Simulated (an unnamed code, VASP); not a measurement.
**One calculation of NiO2, two programs**

The input INCAR:

```
SYSTEM = NiO2
ALGO = Normal
EDIFF = 1E-7
ENCUT = 520
GGA = PS
ISIF = 2
ISMEAR = -1
ISPIN = 2
LASPH = .TRUE.
LCHARG = .FALSE.
LMAXMIX = 4
LORBIT = 11
LREAL = .FALSE.
LWAVE = .FALSE.
MAGMOM = 1 0 0
NBANDS = 22
NELM = 120
PREC = Accurate
SIGMA = 0.05
```

The input KPOINTS:

```
k-points
0
G
  11 11 6
  0 0 0
```

File POSCAR:

```
NiO2
1.0
    2.4697786787     -1.4255659391      0.0000000000
    2.4697786787      1.4255659391      0.0000000000
   -1.6284736829      0.0000000000      4.5848560628
Ni O
1 2
Direct
    0.0000000000      0.0000000000      0.0000000000
    0.2620000000      0.2620000000      0.7690000000
    0.7380000000      0.7380000000      0.2310000000
```

The input input.yaml:

```yaml
crystal:
  lattice:
    - [2.4697786787, -1.4255659391, 0.0]
    - [2.4697786787, 1.4255659391, 0.0]
    - [-1.6284736829, 0.0, 4.5848560628]
  atoms:
    - { symbol: Ni, position: [0.0, 0.0, 0.0], spin: 1.0 }
    - { symbol: O, position: [0.262, 0.262, 0.769] }
    - { symbol: O, position: [0.738, 0.738, 0.231] }
hamiltonian:
  xc: pbesol
  pseudopotentials: { kind: paw }
magnetization:
  spin_polarized: true
kpoints:
  mp_grid: { grid: [11, 11, 6] }
scf:
  occupations: { method: fermi_dirac, width: 0.05 }
output:
  forces: true
  stress: true
  eigenvalues: true
```

Change from the starting cell: volume scaled by 1.04.

Alike in both runs: task single point; functional PBEsol; k mesh 11 × 11 × 6; occupations fermi-dirac, width 0.05 eV; collinear spin, ferromagnetic start.

|  | VASP | unnamed code |
| --- | --- | --- |
| version | VASP 6.6.1 | unnamed code |
| potentials or method | VASP PAW PBE potentials, release 64 (Ni, O) | unnamed-code PAW |
| plane-wave cutoff (eV) | 520 | 420 |
| valence electrons in the cell | 22 | 30 |

The unnamed code gave:

| Item | Value |
| --- | --- |
| gap on the k mesh at the Fermi level (eV) | 0.64 |
| least direct gap on the mesh (eV) | 0.78 |
| pressure (GPa) | -22.3 |
| largest component of the traceless stress (GPa) | 2.11 |
| rms of the force components (eV/Å) | 1.149 |
| net moment per atom (μB) | 0.00 |

Q: Which values does VASP return?

A: gap on the k mesh at the Fermi level (eV): 0.62; least direct gap on the mesh (eV): 0.76; pressure (GPa): -21.9; largest component of the traceless stress (GPa): 2.23; rms of the force components (eV/Å): 1.117; net moment per atom (μB): 0.00.

Atom by atom the forces differ by 0.032 eV/Å (rms over components). With one functional, cell and mesh, what is left measures potentials, basis and numerics. The two sets of potentials don't hold the same shells in valence.

Caveats: the PAW data sets were made with another functional, which shifts forces and pressure a little (VASP); an odd mesh through Γ misses points on the zone boundary, where band edges often lie (VASP); odd divisions of the mesh miss points on the zone boundary, where band edges often lie, so the gap on the mesh can be too wide (unnamed code); the pressure holds a Pulay correction of +0.9 GPa for the finite cutoff (unnamed code); the PAW data sets come from PBE, with cores solved anew for the run's functional, which leaves a small shift of forces and pressure (unnamed code); forces of over 1 eV/Å show positions far from the minimum, so gaps and moduli don't describe the material at rest (unnamed code); the starting moments weren't kept (unnamed code).

Run times:

|  | VASP | unnamed code |
| --- | --- | --- |
| wall time | not given | 19 s |
| run on | 1 core | 1 thread |
| processor | Intel Xeon 6975P-C (Granite Rapids) | Intel Xeon at 2.3 GHz |
| launch command | `mpirun -np 1 vasp_std > vasp.out` | `dft run input.yaml --threads 1 --pin off --max-ram 3584MiB --backend cpu --events-out ev --progress --plain --runs-dir out` |

Each time is that of a single run on a host shared with other jobs, which can slow it. A run may also have computed things that aren't shown. The unnamed code was a development build. These times show the scale of the cost.
